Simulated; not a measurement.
# Co: an SCF session

The task is one self-consistent run of Co. The cell (2 atoms) is Co in the deposited crystal structure (space group P6_3/mmc). Source: COD entry 9010967.

Computed with an electronic-structure code (DFT r2SCAN+U, PAW, plane waves, scalar-relativistic, unless a step's input says otherwise).

### 1 Starting point

The structure is hexagonal, space group P6_3/mmc (No. 194). Conventional cell: a = 2.507 Å, b = 2.507 Å, c = 4.070 Å, α = 90.00°, β = 90.00°, γ = 120.00°. Co (site symmetry -6m2) is surrounded by 12 Co at 2.50 to 2.51 Å.

Structure file:

```xyz
2
Lattice="2.5074 0.0000 0.0000 -1.2537 2.1715 0.0000 0.0000 0.0000 4.0699" Properties=species:S:1:pos:R:3 pbc="T T T"
Co    0.0000    1.4476    1.0175
Co    1.2537    0.7238    3.0524
```

In tables a label like Co2 counts atoms in the order of input.yaml; a structure file may count by element.

The search for lower states is off throughout, and inputs that name a mixer don't switch to direct minimisation unless they say so. Spin is collinear, with starting moments Co1 3.00, Co2 3.00 μB. β is the mixing step of the charge; the magnetisation has a step of its own, which the program sets unless it is named.

### 2 The run

input.yaml reads:

```yaml
crystal:
  lattice:
    - [2.50739909, 0.0, 0.0]
    - [-1.25369955, 2.17147131, 0.0]
    - [0.0, 0.0, 4.0699]
  atoms:
    - { symbol: Co, position: [0.33333333, 0.66666667, 0.25], spin: 3.0 }
    - { symbol: Co, position: [0.66666667, 0.33333333, 0.75], spin: 3.0 }
magnetization:
  spin_polarized: true
hamiltonian:
  xc: r2scan
  pseudopotentials: { kind: paw }
  hubbard: { sites: [{ species: Co, l: d, u_eff: 1.3 }] }
basis:
  ecutwfc: 500
kpoints:
  mp_grid: { grid: [14, 14, 8] }
scf:
  occupations: { method: fermi_dirac, width: 0.1 }
  lower_state_search: "off"
  mixing: { beta: -0.3 }
output:
  forces: true
  stress: true
```

Launch:

```
$ dft run input.yaml --threads 2 --pin off --max-ram 5120MiB --backend cpu --events-out ev --progress --plain --runs-dir out
```

Log:

```text
Error: invalid value for `scf.mixing.beta`: must be finite and in (0, 1]; got -0.3
```

It took 0.02 s on 2 threads of Intel Xeon 6975P-C (Granite Rapids), shared host; peak memory 0.044 GiB.

### 3 Reading the log

No iteration ran: the input was refused. Its message: invalid value for `scf.mixing.beta`: must be finite and in (0, 1]; got -0.3 The fault: negative β.

The cure: take the faulty line out, which gives the default settings.

### 4 Back to the default settings

input.yaml, as its differences from that of step 2:

```diff
@@ -21,3 +21,2 @@
   lower_state_search: "off"
-  mixing: { beta: -0.3 }
 output:
@@ -25 +24,5 @@
   stress: true
+  write_density: true
+  write_potential: true
+  elf: true
+  volumetric_format: npy
```

Launch:

```
$ dft run input.yaml --threads 2 --pin off --max-ram 5120MiB --backend cpu --events-out ev --progress --plain --runs-dir out
```

Its history (converged in 15 iterations):

```tsv
iteration	Harris–Foulkes energy + 10261 (eV)	largest residual (eV)	M (μB)	∫|m| (μB)
1	0.5154	7.88e-01	4.23	4.55
2	-0.0201	2.53e-02	3.92	4.57
3	-0.1676	9.77e-03	3.75	4.54
4	-0.2442	1.61e-03	3.68	4.48
5	-0.3083	2.10e-03	3.61	4.37
6	-0.3123	1.34e-03	3.61	4.35
7	-0.3148	3.09e-04	3.61	4.34
9	-0.3166	2.32e-05	3.60	4.32
10	-0.3170	2.23e-05	3.60	4.31
11	-0.3170	1.49e-05	3.61	4.31
12	-0.3171	3.56e-07	3.61	4.32
13	-0.3171	6.61e-08	3.61	4.32
14	-0.3171	1.08e-08	3.61	4.32
15	-0.3171	8.07e-10	3.61	4.32
```

It took 8.2 s on 2 threads of Intel Xeon 6975P-C (Granite Rapids), shared host; peak memory 0.54 GiB.

Converged in 15 iterations, ferromagnetic, site moments Co1 1.96, Co2 1.96 μB, total 3.61 μB per cell, no gap on the k-mesh.

### 5 What came out

| quantity | value |
| --- | --- |
| first try | input refused |
| step 4: the default settings | converged in 15 iterations |
| state reached in step 4 | ferromagnetic, site moments Co1 1.96, Co2 1.96 μB, total 3.61 μB per cell, no gap on the k-mesh |
| largest force there | 0.000 eV/Å |

With the default settings the same cell converges in 15 iterations.
